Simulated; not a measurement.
Crystal: ScIn3.

```
CELL_PARAMETERS angstrom
4.46000 0.00000 0.00000
0.00000 4.46000 0.00000
0.00000 0.00000 4.46000
ATOMIC_POSITIONS crystal
In 0.50000 0.50000 0.00000
In 0.50000 0.00000 0.50000
In 0.00000 0.50000 0.50000
Sc 0.00000 0.00000 0.00000
```

* Program: an electronic-structure code
* Task: single point
* Functional: PBE
* Potentials or basis: built-in PAW
* Cutoff: 420 eV (not typed: the program's choice for these potentials)
* k mesh: 6 × 6 × 6
* Occupations: fermi-dirac, width 0.05 eV
* Spin: no spin polarisation

On this cell: pressure 3.4 GPa; largest force zero by symmetry; band gap on the k mesh none (metal or under the smearing width).

The same run follows on a disturbed copy (atoms moved at random, drawn with an rms of 0.05 Å):

```
In Sc
1.0
     4.46000    0.00000    0.00000
     0.00000    4.46000    0.00000
     0.00000    0.00000    4.46000
In Sc
3 1
Direct
  0.50458 0.49369 0.98854
  0.50669 0.00153 0.50090
  0.99854 0.51103 0.50317
  0.99874 0.99619 0.01711
```

Q: What does the disturbed cell give?

A: The energy (extrapolated to zero smearing) moves by +7.9 meV/atom; pressure 3.6 GPa; largest force 0.387 eV/Å; band gap on the k mesh none (metal or under the smearing width).

Forces on the atoms (eV/Å):
```
In  -0.143  0.058  0.277
In  -0.179  0.024  0.040
In   0.161 -0.221  0.006
Sc   0.160  0.140 -0.324
```

Stress tensor (GPa, compression positive):
```
 3.52 -0.04 -0.10
-0.04  3.54 -0.08
-0.10 -0.08  3.64
```

Run times: of two timed runs behind this (PBE single point; inputs of 4 atoms), the shorter took 1.2 s of wall time and the longer 14 s, on 2 threads of Arm Neoverse V2. Launch command: `dft run input.yaml --threads 2 --pin off --max-ram 5120MiB --backend cpu --events-out ev --progress --plain --runs-dir out`. The hosts were shared, and the program was a development build.
